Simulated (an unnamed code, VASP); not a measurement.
**Two plane-wave programs on BAs**

The input INCAR:

```
SYSTEM = BAs
  PREC = Accurate
  ENCUT = 520
  EDIFF = 1E-6
  ISMEAR = 0
  SIGMA = 0.05
  LREAL = .FALSE.
  LASPH = .TRUE.
  NELM = 100
  ALGO = Fast
  ISIF = 2
  LWAVE = .FALSE.
  LCHARG = .FALSE.
  GGA = CA
  NBANDS = 16
```

The input KPOINTS:

```
Automatic mesh
0
G
  12 12 6
  0 0 0
```

File POSCAR:

```
BAs
1.0
    3.3909340058      0.0000000000      0.0000000000
   -1.6954670029      2.9366349916      0.0000000000
    0.0000000000      0.0000000000      5.6095460000
B As
2 2
Direct
    0.3333333333      0.6666666667      0.3746760000
    0.6666666667      0.3333333333      0.8746760000
    0.3333333333      0.6666666667      0.0003230000
    0.6666666667      0.3333333333      0.5003230000
```

Input for the unnamed code:

```yaml
crystal:
  lattice:
    - [3.3909340058, 0.0, 0.0]
    - [-1.6954670029, 2.9366349916, 0.0]
    - [0.0, 0.0, 5.609546]
  atoms:
    - { symbol: B, position: [0.3333333333, 0.6666666667, 0.374676] }
    - { symbol: B, position: [0.6666666667, 0.3333333333, 0.874676] }
    - { symbol: As, position: [0.3333333333, 0.6666666667, 0.000323] }
    - { symbol: As, position: [0.6666666667, 0.3333333333, 0.500323] }
basis:
  ecutwfc: 420
kpoints:
  mp_grid: { grid: [12, 12, 6] }
hamiltonian:
  xc: lda
scf:
  occupations: { method: gaussian, width: 0.05 }
output:
  forces: true
  stress: true
  eigenvalues: true
```

Measurements of this composition are mostly on another form, of space group No. 216.

Alike in both runs: task single point; functional LDA; k mesh 12 × 12 × 6; occupations gaussian, width 0.05 eV; no spin polarisation.

```csv
,VASP,unnamed code
version,VASP 6.6.1,unnamed code
potentials or method,"VASP PAW LDA potentials, release 64 (B, As)","scalar-relativistic, plane waves, PAW"
plane-wave cutoff (eV),520,420
valence electrons in the cell,16,36
```

|  | VASP | unnamed code | unnamed code less VASP |
| --- | --- | --- | --- |
| gap on the k mesh at the Fermi level (eV) | 1.09 | 1.10 | +0.007 |
| least direct gap on the mesh (eV) | 2.04 | 2.03 | -0.015 |
| pressure (GPa) | -6.4 | -7.1 | -0.74 |
| largest component of the traceless stress (GPa) | 0.16 | 0.17 | +0.007 |
| rms of the force components (eV/Å) | 0.004 | 0.006 | +0.0020 |

Atom by atom the forces differ by 0.002 eV/Å (rms over components). The two sets of potentials don't hold the same shells in valence.

A k mesh can miss the band edges. As with any semilocal functional, this LDA gap is likely too small.

Run times:

- unnamed code: 8.7 s of wall time on 1 thread (processor not recorded), started by `dft run input.yaml --threads 1 --pin off --max-ram 1228MiB --backend cpu --events-out ev --progress --plain --runs-dir out`.

Each run was timed once on a host shared with other jobs, which can slow it. A time includes anything else that the run computed. The unnamed code was a development build. These times show the scale of the cost.
